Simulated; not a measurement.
Crystal: MnPd.

```
CELL_PARAMETERS angstrom
2.87700 0.00000 0.00000
0.00000 2.87700 0.00000
0.00000 0.00000 3.58500
ATOMIC_POSITIONS crystal
Pd 0.50000 0.50000 0.50000
Mn 0.00000 0.00000 0.00000
```

| Quantity | Value |
| --- | --- |
| Program | unnamed code |
| Task | relaxation of cell and atoms |
| Functional | B3LYP |
| Potentials or basis | built-in PAW |
| Cutoff | 420 eV (not typed: the program's choice for these potentials) |
| k mesh | 5 × 5 × 4 |
| Occupations | fermi-dirac, width 0.05 eV |
| Spin | collinear spin, ferromagnetic start |
| Starting moments | [0.0, 4.0] μB |

At the start: volume 14.84 Å³/atom.

Q: Where does the relaxation end?

A: It ends after 5 steps and the volume is 16.22 Å³/atom (+9.3 %); space group P4/mmm (No. 123, to 0.05 Å); moment 4.74 μB per cell.

Step by step:
```tsv
step	energy change (eV)	largest force (eV/Å)	volume (Å³)
1	0.0000	0.0000	29.67
2	-0.1388	0.0000	32.23
3	-0.1548	0.0000	32.50
4	-0.1549	0.0000	32.44
5	-0.1575	0.0000	32.44
```

Final structure:
```
Pd Mn
1.0
     3.07243    0.00000    0.00000
     0.00000    3.07243    0.00000
     0.00000    0.00000    3.43601
Pd Mn
1 1
Direct
  0.50000 0.50000 0.50000
  0.00000 0.00000 0.00000
```

Caveat: the k mesh is coarse (spacing up to 0.44 Å⁻¹), so the values aren't converged, least of all with exact exchange; the magnetic or orbital state may not be the lowest; the plane-wave basis is chosen anew once the cell has moved, so the energies of steps on either side of that aren't comparable; the PAW data sets come from PBE, with cores solved anew for the run's functional, which leaves a small shift of forces and pressure.

Cost: the B3LYP cell relaxation behind this (2 atoms in its input) took 2.3 min (wall time) on 2 threads of Intel Xeon Platinum 8375C (Ice Lake), with a peak memory of 0.97 GiB. Launch command: `dft run input.yaml --threads 2 --pin off --max-ram 5632MiB --backend cpu --events-out ev --progress --plain --runs-dir out`. The host was shared with other jobs. The program was a development build.
